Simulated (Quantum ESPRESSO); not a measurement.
# HfN (Fm-3m) in Quantum ESPRESSO: notebook, part 3 of 4

Quantum ESPRESSO 7.5. The steps go on from the part before.

### Step 4. Phonons, LDA, target pressure 15 GPa, at which the enthalpy is minimised

Contents of pw.in:

```
&CONTROL
  calculation = 'scf'
  prefix = 'pwscf'
  outdir = './tmp'
  pseudo_dir = './pseudo'
  tprnfor = .true.
  tstress = .true.
  disk_io = 'low'
/
&SYSTEM
  ibrav = 0
  nat = 2
  ntyp = 2
  ecutwfc = 45
  ecutrho = 360
  nbnd = 15
  occupations = 'smearing'
  smearing = 'mv'
  degauss = 0.01469973
/
&ELECTRONS
  conv_thr = 4d-10
  electron_maxstep = 120
  mixing_beta = 0.5
/
ATOMIC_SPECIES
Hf   178.4900 hf_lda_v1.uspp.F.UPF
N     14.0070 n_lda_v1.2.uspp.F.UPF
CELL_PARAMETERS angstrom
   0.0000000000    2.2560000000    2.2560000000
   2.2560000000    0.0000000000    2.2560000000
   2.2560000000    2.2560000000    0.0000000000
ATOMIC_POSITIONS crystal
Hf     0.0000000000    0.0000000000    0.0000000000
N      0.5000000000    0.5000000000    0.5000000000
K_POINTS automatic
10 10 10 0 0 0
```

Contents of relax.in:

```
&CONTROL
  calculation = 'vc-relax'
  prefix = 'pwscf'
  outdir = './tmp'
  pseudo_dir = './pseudo'
  tprnfor = .true.
  tstress = .true.
  disk_io = 'low'
  nstep = 40
  forc_conv_thr = 0.0001
  etot_conv_thr = 1d-06
/
&SYSTEM
  ibrav = 0
  nat = 2
  ntyp = 2
  ecutwfc = 45
  ecutrho = 360
  nbnd = 15
  occupations = 'smearing'
  smearing = 'mv'
  degauss = 0.01469973
/
&ELECTRONS
  conv_thr = 4d-10
  electron_maxstep = 120
  mixing_beta = 0.5
/
&IONS
  ion_dynamics = 'bfgs'
/
&CELL
  cell_dynamics = 'bfgs'
  press = 150
  press_conv_thr = 0.2
/
ATOMIC_SPECIES
Hf   178.4900 hf_lda_v1.uspp.F.UPF
N     14.0070 n_lda_v1.2.uspp.F.UPF
CELL_PARAMETERS angstrom
   0.0000000000    2.2560000000    2.2560000000
   2.2560000000    0.0000000000    2.2560000000
   2.2560000000    2.2560000000    0.0000000000
ATOMIC_POSITIONS crystal
Hf     0.0000000000    0.0000000000    0.0000000000
N      0.5000000000    0.5000000000    0.5000000000
K_POINTS automatic
10 10 10 0 0 0
```

Contents of scf2.in:

```
&CONTROL
  calculation = 'scf'
  prefix = 'pwscf'
  outdir = './tmp'
  pseudo_dir = './pseudo'
  tprnfor = .true.
  tstress = .true.
  disk_io = 'low'
/
&SYSTEM
  ibrav = 0
  nat = 2
  ntyp = 2
  ecutwfc = 45
  ecutrho = 360
  nbnd = 15
  occupations = 'smearing'
  smearing = 'mv'
  degauss = 0.01469973
/
&ELECTRONS
  conv_thr = 1d-13
  electron_maxstep = 120
  mixing_beta = 0.5
  startingpot = 'file'
  startingwfc = 'file'
/
ATOMIC_SPECIES
Hf   178.4900 hf_lda_v1.uspp.F.UPF
N     14.0070 n_lda_v1.2.uspp.F.UPF
CELL_PARAMETERS angstrom
   0.0000000000    2.2001169677    2.2001169677
   2.2001169677    0.0000000000    2.2001169677
   2.2001169677    2.2001169677    0.0000000000
ATOMIC_POSITIONS crystal
Hf     0.0000000000    0.0000000000    0.0000000000
N      0.5000000000    0.5000000000    0.5000000000
K_POINTS automatic
10 10 10 0 0 0
```

Contents of ph.in:

```
phonons of HfN
&INPUTPH
  prefix = 'pwscf'
  outdir = './tmp'
  tr2_ph = 1d-18
  fildyn = 'dyn'
  niter_ph = 90
  alpha_mix(1) = 0.4
/
0.0000000000 0.0000000000 0.0000000000
```

Contents of dynmat.in:

```
&INPUT
  fildyn = 'dyn'
  asr = 'crystal'
  filout = 'dynmat.disp'
  fileig = 'dynmat.eig'
/
```

Potentials or basis: GBRV 1.5 LDA.

The run is started by

```console
$ OMP_NUM_THREADS=1 pw.x -in pw.in > pw.out
$ OMP_NUM_THREADS=1 pw.x -in relax.in > relax.out
$ OMP_NUM_THREADS=1 pw.x -in scf2.in > scf2.out
$ OMP_NUM_THREADS=1 ph.x -in ph.in > ph.out
$ OMP_NUM_THREADS=1 dynmat.x -in dynmat.in > dynmat.out
```

pw.out:

```text
This program is part of the open-source Quantum ESPRESSO suite
     for quantum simulation of materials; please cite
[... 9 lines left out ...]
     --------------------
     sticks:   dense  smooth     PW     G-vecs:    dense   smooth      PW
     Sum         913     451    151                17933     6303    1243

     Using Slab Decomposition

     bravais-lattice index     =            0
     lattice parameter (alat)  =       6.0291  a.u.
     unit-cell volume          =     154.9687 (a.u.)^3
     number of atoms/cell      =            2
     number of atomic types    =            2
     number of electrons       =        17.00
     number of Kohn-Sham states=           15
     kinetic-energy cutoff     =      45.0000  Ry
     charge density cutoff     =     360.0000  Ry
     scf convergence threshold =      4.0E-10
     mixing beta               =       0.5000
     number of iterations used =            8  plain     mixing
     Exchange-correlation= SLA  PZ   NOGX NOGC
[... 373 lines left out ...]
   -43.9737 -12.8693 -12.5717 -12.4822   2.4877  12.0104  13.8174  14.2374
    17.7246  20.4927  21.1057  21.4595  23.0562  25.7233  32.0687

          k = 0.3536 0.2121-0.0707 (   795 PWs)   bands (ev):
[... 71 lines left out ...]
   -43.9239 -13.0737 -12.9189 -12.7760   2.9766  12.6036  13.1056  13.2406
    18.5224  20.8760  24.0201  24.1285  24.8628  28.4901  30.1595

     the Fermi energy is    18.5986 ev

!    total energy              =    -179.02504486 Ry
     estimated scf accuracy    <          1.7E-12 Ry
     smearing contrib. (-TS)   =      -0.00010296 Ry
     internal energy E=F+TS    =    -179.02494189 Ry

     The total energy is F=E-TS. E is the sum of the following terms:
     one-electron contribution =      -5.16145313 Ry
     hartree contribution      =      13.20441269 Ry
     xc contribution           =     -80.85602607 Ry
     ewald contribution        =    -106.21187538 Ry

     convergence has been achieved in  11 iterations

     negative rho (up, down):  1.134E-01 0.000E+00

     Forces acting on atoms (cartesian axes, Ry/au):

     atom    1 type  1   force =    -0.00000000    0.00000000   -0.00000000
     atom    2 type  2   force =    -0.00000000    0.00000000    0.00000000

     Total force =     0.000000     Total SCF correction =     0.000000

     Computing stress (Cartesian axis) and pressure

     negative rho (up, down):  1.134E-01 0.000E+00
          total   stress  (Ry/bohr**3)                   (kbar)     P=      -89.67
  -0.00060954  -0.00000000  -0.00000000          -89.67       -0.00       -0.00
  -0.00000000  -0.00060954  -0.00000000           -0.00      -89.67       -0.00
  -0.00000000  -0.00000000  -0.00060954           -0.00       -0.00      -89.67

=------------------------------------------------------------------------------=
   JOB DONE.
=------------------------------------------------------------------------------=
```

scf2.out:

```text
This program is part of the open-source Quantum ESPRESSO suite
     for quantum simulation of materials; please cite
[... 9 lines left out ...]
     --------------------
     sticks:   dense  smooth     PW     G-vecs:    dense   smooth      PW
     Sum         847     433    139                16529     5961    1067
[... 427 lines left out ...]
   0.00101191   0.00000000   0.00000000          148.86        0.00        0.00
   0.00000000   0.00101191   0.00000000            0.00      148.86        0.00
   0.00000000   0.00000000   0.00101191            0.00        0.00      148.86

=------------------------------------------------------------------------------=
   JOB DONE.
=------------------------------------------------------------------------------=
```

It took 3.1 min on 1 thread of Arm Neoverse V1, shared host; peak memory 0.17 GiB.

Results:

| Property | Result |
| --- | --- |
| Free energy | -2435.7330 eV |
| Relaxed volume | 10.65 Å³/atom |
| Relaxed cell | a = 3.111 Å, b = 3.111 Å, c = 3.111 Å, α = 60.00°, β = 60.00°, γ = 60.00° |
| Space group after relaxing (to 0.05 Å) | Fm-3m (No. 225) |
| Pressure after relaxing | 14.9 GPa |
| Band gap on the k mesh | none (metal or under the smearing width) |
| Highest phonon frequency at Γ | 555 cm⁻¹ |

Step by step:
```
step  energy change (eV)  largest force (eV/Å)  pressure (GPa)  volume (Å³)
   1              0.0000                0.0000           -8.97        22.96
   2              0.1827                0.0000           35.32        20.27
   3              0.0127                0.0000           12.87        21.42
   4              0.0227                0.0000           14.84        21.31
   5              0.0235                0.0000           15.00        21.30
```

Final structure:
```cif
data_structure
_symmetry_space_group_name_H-M 'P 1'
_symmetry_Int_Tables_number 1
_cell_length_a 3.1114
_cell_length_b 3.1114
_cell_length_c 3.1114
_cell_angle_alpha 60.000
_cell_angle_beta 60.000
_cell_angle_gamma 60.000
_cell_volume 21.30
loop_
_atom_site_label
_atom_site_type_symbol
_atom_site_fract_x
_atom_site_fract_y
_atom_site_fract_z
_atom_site_occupancy
Hf1 Hf 0.00000 0.00000 0.00000 1
N1 N 0.50000 0.50000 0.50000 1
```

Phonon frequencies in cm⁻¹ (negative: imaginary):
| q point | frequencies |
| --- | --- |
| (0.000, 0.000, 0.000) | -6 -6 -6 555 555 555 |

Optical modes at Γ, degenerate ones joined:
| cm⁻¹ | components | symmetry | active in |
| --- | --- | --- | --- |
| 555 | 3 | T1u | IR |

Caveat: the cell is more than 3 GPa from zero pressure, which shifts response properties.

### Step 5. Phonons, LDA

Edit pw.in of step 4 so:

```diff
@@ -36,2 +36,2 @@
 K_POINTS automatic
-10 10 10 0 0 0
+8 8 8 0 0 0
```

Edit relax.in of step 4 so:

```diff
@@ -33,3 +33,3 @@
   cell_dynamics = 'bfgs'
-  press = 150
+  press = 0
   press_conv_thr = 0.2
@@ -47,2 +47,2 @@
 K_POINTS automatic
-10 10 10 0 0 0
+8 8 8 0 0 0
```

Edit scf2.in of step 4 so:

```diff
@@ -31,5 +31,5 @@
 CELL_PARAMETERS angstrom
-   0.0000000000    2.2001169677    2.2001169677
-   2.2001169677    0.0000000000    2.2001169677
-   2.2001169677    2.2001169677    0.0000000000
+   0.0000000000    2.2334349976    2.2334349976
+   2.2334349976    0.0000000000    2.2334349976
+   2.2334349976    2.2334349976    0.0000000000
 ATOMIC_POSITIONS crystal
@@ -38,2 +38,2 @@
 K_POINTS automatic
-10 10 10 0 0 0
+8 8 8 0 0 0
```

ph.in is that of step 4.

dynmat.in is that of step 4.

Potentials or basis: GBRV 1.5 LDA.

The run is started by

```console
$ OMP_NUM_THREADS=1 pw.x -in pw.in > pw.out
$ OMP_NUM_THREADS=1 pw.x -in relax.in > relax.out
$ OMP_NUM_THREADS=1 pw.x -in scf2.in > scf2.out
$ OMP_NUM_THREADS=1 ph.x -in ph.in > ph.out
$ OMP_NUM_THREADS=1 dynmat.x -in dynmat.in > dynmat.out
```

pw.out:

```text
This program is part of the open-source Quantum ESPRESSO suite
     for quantum simulation of materials; please cite
[... 9 lines left out ...]
     --------------------
     sticks:   dense  smooth     PW     G-vecs:    dense   smooth      PW
     Sum         913     451    151                17933     6303    1211

     Using Slab Decomposition

     bravais-lattice index     =            0
     lattice parameter (alat)  =       6.0291  a.u.
     unit-cell volume          =     154.9687 (a.u.)^3
     number of atoms/cell      =            2
     number of atomic types    =            2
     number of electrons       =        17.00
     number of Kohn-Sham states=           15
     kinetic-energy cutoff     =      45.0000  Ry
     charge density cutoff     =     360.0000  Ry
     scf convergence threshold =      4.0E-10
     mixing beta               =       0.5000
     number of iterations used =            8  plain     mixing
     Exchange-correlation= SLA  PZ   NOGX NOGC
                           (   1   1   0   0   0   0   0)

     celldm(1)=   6.029107  celldm(2)=   0.000000  celldm(3)=   0.000000
     celldm(4)=   0.000000  celldm(5)=   0.000000  celldm(6)=   0.000000

[... 8 lines left out ...]
               b(3) = (  0.707107  0.707107 -0.707107 )

     PseudoPot. # 1 for Hf read from file:
     hf_lda_v1.uspp.F.UPF
     Pseudo is Ultrasoft + core correction, Zval = 12.0
     Generated by new atomic code, or converted to UPF format
     Using radial grid of  921 points,  8 beta functions with:
                l(1) =   0
                l(2) =   0
                l(3) =   0
                l(4) =   1
                l(5) =   1
                l(6) =   2
                l(7) =   2
                l(8) =   3
     Q(r) pseudized with  6 coefficients,  rinner =    1.200   1.200   1.200
                                                       1.200   1.200   1.200
                                                       1.200

     PseudoPot. # 2 for N  read from file:
     n_lda_v1.2.uspp.F.UPF
     Pseudo is Ultrasoft + core correction, Zval =  5.0
     Generated by new atomic code, or converted to UPF format
     Using radial grid of  729 points,  4 beta functions with:
                l(1) =   0
                l(2) =   0
                l(3) =   1
                l(4) =   1
     Q(r) pseudized with  8 coefficients,  rinner =    0.900   0.900   0.900

     atomic species   valence    mass     pseudopotential
     Hf               12.00   178.49000     Hf( 1.00)
     N                 5.00    14.00700     N ( 1.00)

     48 Sym. Ops., with inversion, found

   Cartesian axes

     site n.     atom                  positions (alat units)
         1        Hf     tau(   1) = (   0.0000000   0.0000000   0.0000000  )
         2        N      tau(   2) = (   0.7071068   0.7071068   0.7071068  )

     number of k points=    29  Marzari-Vanderbilt smearing, width (Ry)=  0.0147
                       cart. coord. in units 2pi/alat
        k(    1) = (   0.0000000   0.0000000   0.0000000), wk =   0.0039062
        k(    2) = (   0.0883883   0.0883883  -0.0883883), wk =   0.0312500
        k(    3) = (   0.1767767   0.1767767  -0.1767767), wk =   0.0312500
        k(    4) = (   0.2651650   0.2651650  -0.2651650), wk =   0.0312500
        k(    5) = (  -0.3535534  -0.3535534   0.3535534), wk =   0.0156250
        k(    6) = (   0.1767767   0.0000000   0.0000000), wk =   0.0234375
[... 21 lines left out ...]
        k(   28) = (  -0.7071068   0.1767767  -0.0000000), wk =   0.0468750
        k(   29) = (  -0.7071068   0.3535534   0.0000000), wk =   0.0234375

     Dense  grid:    17933 G-vectors     FFT dimensions: (  40,  40,  40)

     Smooth grid:     6303 G-vectors     FFT dimensions: (  25,  25,  25)

     Initial potential from superposition of free atoms

     starting charge      15.0000, renormalised to      17.0000

     negative rho (up, down):  1.226E-01 0.000E+00
     Starting wfcs are   17 randomized atomic wfcs

     Self-consistent Calculation

     iteration #  1     ecut=    45.00 Ry     beta= 0.50
     Davidson diagonalization with overlap
     ethr =  1.00E-02,  avg # of iterations =  2.8

     negative rho (up, down):  1.123E-01 0.000E+00
[... 76 lines left out ...]
     iteration # 10     ecut=    45.00 Ry     beta= 0.50
     Davidson diagonalization with overlap
     ethr =  2.60E-12,  avg # of iterations =  2.5

     negative rho (up, down):  1.134E-01 0.000E+00

     End of self-consistent calculation

          k = 0.0000 0.0000 0.0000 (   749 PWs)   bands (ev):

   -44.0246 -12.4371 -12.4371 -12.4371   1.2925  15.5974  15.5974  15.5974
    18.1722  18.1722  18.1722  20.4922  20.4922  20.5447  28.1282

          k = 0.0884 0.0884-0.0884 (   797 PWs)   bands (ev):
[... 16 lines left out ...]
   -43.9614 -13.4226 -12.5267 -12.5267   4.1302   9.6685  12.3761  12.3761
    21.8525  22.2591  22.2591  23.0802  27.4406  27.4406  30.6836

          k = 0.1768 0.0000 0.0000 (   797 PWs)   bands (ev):

   -44.0123 -12.5857 -12.4848 -12.4848   1.7410  13.5266  15.1120  15.1120
    17.4278  19.4431  19.4431  20.7538  20.8742  23.3484  29.6438

          k = 0.2652 0.0884-0.0884 (   800 PWs)   bands (ev):
[... 21 lines left out ...]
   -43.9795 -13.0718 -12.6121 -12.4814   3.0235  11.3426  12.9288  13.5555
    19.4222  19.9242  21.7781  22.5802  24.9329  25.9735  31.6751

          k = 0.0000-0.1768 0.1768 (   799 PWs)   bands (ev):

   -44.0018 -12.7715 -12.5365 -12.4494   2.1653  12.8965  13.7944  14.4693
    18.8151  18.8629  20.1777  21.1124  23.3508  23.7076  30.8646

          k = 0.3536 0.0000 0.0000 (   817 PWs)   bands (ev):

   -43.9827 -12.8994 -12.5983 -12.5983   2.4933  11.8032  14.7523  14.7523
    16.0871  21.4484  21.7793  21.7793  21.8701  26.8813  33.1797

          k = 0.4419 0.0884-0.0884 (   792 PWs)   bands (ev):
[... 11 lines left out ...]
   -43.9497 -13.2056 -12.8724 -12.5954   3.4890  10.9943  12.8947  12.9823
    19.8882  21.3845  22.0431  24.3717  26.9483  28.4158  29.2401

          k = 0.0000-0.3536 0.3536 (   792 PWs)   bands (ev):

   -43.9615 -13.1429 -12.8074 -12.5285   3.4372  10.8486  12.6942  13.2772
    20.3450  20.7401  21.7809  22.9789  26.6846  27.3678  30.2457

          k = 0.5303-0.0000 0.0000 (   789 PWs)   bands (ev):

   -43.9530 -13.1609 -12.7101 -12.7101   2.5720  12.3267  14.8213  14.8213
    15.0776  22.2603  23.3175  23.6049  23.6049  27.6006  29.4353

          k =-0.0884-0.6187 0.6187 (   782 PWs)   bands (ev):

   -43.9437 -13.2072 -12.8045 -12.7233   2.6350  12.8384  13.6629  14.4555
    16.1008  23.3334  23.4686  23.7501  24.5250  26.9202  28.4609

          k = 0.0000-0.5303 0.5303 (   786 PWs)   bands (ev):

   -43.9424 -13.1179 -12.9843 -12.6762   3.0049  12.2432  13.0989  13.6321
    17.7040  22.4481  23.0146  24.6666  25.2321  27.4795  29.6481

          k =-0.7071 0.0000 0.0000 (   790 PWs)   bands (ev):

   -43.9407 -13.2565 -12.7562 -12.7562   2.4096  13.2278  14.7174  14.9343
    14.9343  22.6442  24.1027  24.1027  24.2743  26.5054  27.6529

          k = 0.3536 0.1768 0.0000 (   800 PWs)   bands (ev):

   -43.9764 -13.0190 -12.6601 -12.5341   2.8702  11.4946  13.4561  13.8796
    17.7796  21.3658  21.8708  22.2146  23.9078  26.8806  32.0159

          k =-0.2652-0.4419 0.6187 (   791 PWs)   bands (ev):
[... 16 lines left out ...]
   -43.9436 -13.1352 -12.9166 -12.7113   3.0952  12.0702  13.0673  13.3632
    18.3929  21.3063  23.6899  24.3268  25.3007  28.2270  29.6040

          k = 0.0000-0.3536 0.5303 (   788 PWs)   bands (ev):

   -43.9467 -13.1149 -12.9519 -12.6547   3.3005  11.4852  13.0154  13.1357
    19.8935  20.2504  23.1194  23.8841  26.2492  29.1011  29.6613

          k =-0.7071 0.1768-0.0000 (   778 PWs)   bands (ev):

   -43.9406 -13.1855 -12.8317 -12.7751   2.7160  13.1537  13.5457  13.5965
    16.9184  22.5527  23.5242  24.1110  24.9952  26.9941  28.8590

          k =-0.7071 0.3536 0.0000 (   772 PWs)   bands (ev):

   -43.9406 -13.0109 -13.0109 -12.7939   3.0595  12.4064  13.1420  13.1420
    19.6885  19.6885  24.1191  24.1943  24.7022  28.9925  31.1126

     the Fermi energy is    18.5624 ev

!    total energy              =    -179.02430057 Ry
     estimated scf accuracy    <          3.4E-10 Ry
     smearing contrib. (-TS)   =      -0.00029462 Ry
     internal energy E=F+TS    =    -179.02400595 Ry

     The total energy is F=E-TS. E is the sum of the following terms:
     one-electron contribution =      -5.15763222 Ry
     hartree contribution      =      13.20134090 Ry
     xc contribution           =     -80.85583925 Ry
     ewald contribution        =    -106.21187538 Ry

     convergence has been achieved in  10 iterations

     negative rho (up, down):  1.134E-01 0.000E+00

     Forces acting on atoms (cartesian axes, Ry/au):

     atom    1 type  1   force =    -0.00000000   -0.00000000    0.00000000
     atom    2 type  2   force =    -0.00000000    0.00000000   -0.00000000

     Total force =     0.000000     Total SCF correction =     0.000000

     Computing stress (Cartesian axis) and pressure

     negative rho (up, down):  1.134E-01 0.000E+00
          total   stress  (Ry/bohr**3)                   (kbar)     P=      -87.40
  -0.00059412   0.00000000  -0.00000000          -87.40        0.00       -0.00
  -0.00000000  -0.00059412  -0.00000000           -0.00      -87.40       -0.00
  -0.00000000  -0.00000000  -0.00059412           -0.00       -0.00      -87.40

=------------------------------------------------------------------------------=
   JOB DONE.
=------------------------------------------------------------------------------=
```

Run time: 69 s. Hardware: 1 thread of Intel Xeon 6975P-C (Granite Rapids), shared host; peak memory 0.18 GiB.

Results:

```yaml
Free_energy: -2435.7672 eV
Relaxed_volume: 11.14 Å³/atom
Relaxed_cell: a = 3.159 Å, b = 3.159 Å, c = 3.159 Å, α = 60.00°, β = 60.00°, γ = 60.00°
Space_group_after_relaxing_to_0.05_Å: Fm-3m (No. 225)
Pressure_after_relaxing: -0.1 GPa
Band_gap_on_the_k_mesh: none (metal or under the smearing width)
Highest_phonon_frequency_at_Γ: 523 cm⁻¹
```

The path:
```csv
step,energy change (eV),largest force (eV/Å),pressure (GPa),volume (Å³)
1,0.0000,0.0000,-8.74,22.96
2,-0.0142,0.0000,4.69,21.96
3,-0.0189,0.0000,-0.22,22.30
4,-0.0190,0.0000,-0.01,22.28
```

Final structure:
```
Hf N
1.0
     0.00000    2.23344    2.23344
     2.23344    0.00000    2.23344
     2.23344    2.23344    0.00000
Hf N
1 1
Direct
  0.00000 0.00000 0.00000
  0.50000 0.50000 0.50000
```

Phonon frequencies in cm⁻¹ (negative: imaginary):
| q point | frequencies |
| --- | --- |
| (0.000, 0.000, 0.000) | -6 -6 -6 523 523 523 |

Optical modes at Γ, degenerate ones joined:
```csv
cm⁻¹,components,symmetry,active in
523,3,T1u,IR
```

Caveat: the mesh is thin for the phonons of a metal. The run has no spin-orbit coupling, so splittings on Hf are missing.

(Part 3 of 4 ends here.)
